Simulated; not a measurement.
Single sheet of GeS:

```xyz
4
Lattice="3.6888 0.0000 0.0000 0.0000 4.2794 0.0000 0.0000 0.0000 31.3507" Properties=species:S:1:pos:R:3 pbc="T T F"
Ge    2.7666    2.6861   14.3983
S     0.9222    0.0529   14.5954
S     2.7666    2.1926   16.7553
Ge    0.9222    0.5464   16.9524
```

All numbers below come from DFT PBE+D3(BJ), scalar-relativistic, plane waves, PAW. Cutoff 420 eV; k points 8×6×1 on the computed 8-atom cell (Γ-centred); Gaussian smearing, width 0.02 eV; no spin polarisation. The sheet is isolated along c (Coulomb cut-off).

Two copies are stacked at this cell; shifts count in fractions of a and b, turns are about the origin, and heights relax. Binding counts from two free sheets, negative where bound; one atom of each layer keeps its place in the plane.

**Question.** Order the stackings from most to least strongly bound.
A. Upper layer turned by 180 degrees and shifted by (0.5, 0)
B. Upper layer shifted by (0.5, 0.5)
C. Upper layer turned by 180 degrees and shifted by (0, 0.5)
D. Upper layer shifted by (0.5, 0)
E. Upper layer shifted by (0, 0.5)
F. Upper layer shifted by (0, 0)
G. Upper layer turned by 180 degrees and shifted by (0.5, 0.5)
H. Upper layer turned by 180 degrees and shifted by (0, 0)

**Answer.** G (-34.1 meV/Å²), D (-32.1 meV/Å²), E (-28.2 meV/Å²), H (-26.4 meV/Å²), F (-23.6 meV/Å²), C (-23.1 meV/Å²), A (-20.0 meV/Å²), B (-19.4 meV/Å²).

An atom lies near a switch of its D3 coefficient C6 between reference coordination numbers, so the dispersion energy changes steeply there and can make or shift the minimum.

Wall time of the runs, where recorded: PBE+D3(BJ) relaxation (8 runs, 8 atoms), 57 s to 1.7 min each on 2 threads of AMD EPYC 9R45 (Zen 5); PBE+D3(BJ) cell relaxation (2 runs, 4 to 8 atoms), 2 to 2.9 min each on 2 threads of Arm Neoverse V1. The times give a sense of scale, and aren't a controlled comparison. The hosts were shared with other jobs. The program was a development build.
